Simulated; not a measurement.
Runs of the program on BaF2 (Frankdicksonite). Symmetry: Fm-3m, No. 225, cubic system. The conventional cell has a = 6.200 Å, b = 6.200 Å, c = 6.200 Å, α = 90.00°, β = 90.00°, γ = 90.00°. Around Ba (site symmetry m-3m) lie 8 F at 2.68 Å. Around F (site symmetry -43m) lie 4 Ba at 2.68 Å.

```csv
task,level,k mesh,smearing,points for each segment of the path,atoms under strain,mesh quality,gap on the mesh (eV),pressure (GPa)
Born charges and dielectric tensor,LDA,8 × 8 × 8,fixed,-,-,not flagged,(b),-
band structure,B3LYP,4 × 4 × 4,fermi-dirac 0.05 eV,4,-,coarse,9.00,(a)
band structure,revPBE,8 × 8 × 8,fermi-dirac 0.05 eV,14,-,not flagged,7.12,3.4
phonons,LDA,6 × 6 × 6,fixed,-,-,not flagged,6.48,-
elastic constants,LDA,6 × 6 × 6,fixed,-,relaxed,not flagged,6.48,-4.6
```

Alike in all rows: potentials or basis built-in PAW; no spin polarisation; cell as given; cutoff (eV) 420.

Question: Estimate the missing entries.

Answer: (a) 1.8; (b) 6.45.

Caveats: some runs use coarse meshes; spin-orbit coupling is left out, which moves the levels of the heavy elements; the PAW data sets come from PBE, with cores solved anew for the run's functional, which leaves a small shift of forces and pressure; the thresholds are loose for stress (some runs); the cell is more than 3 GPa from zero pressure, which shifts response properties (some runs).

A k mesh can miss the band edges, and the runs leave out spin-orbit coupling on Ba.

Runs at the PBE level aren't shown here.

Run times: 5 timed runs behind this took 3.1 s to 1.9 min of wall time each (median 9.6 s), on 2 threads of Arm Neoverse V1 or Arm Neoverse V2. Among them: revPBE band structure (3 atoms), 3.1 s; LDA elastic-constant run (3 atoms), 9.6 s; LDA phonon run, 11 s; B3LYP band structure (3 atoms), 1.9 min. This isn't a like-for-like benchmark. The hosts were shared, and the program was a development build.
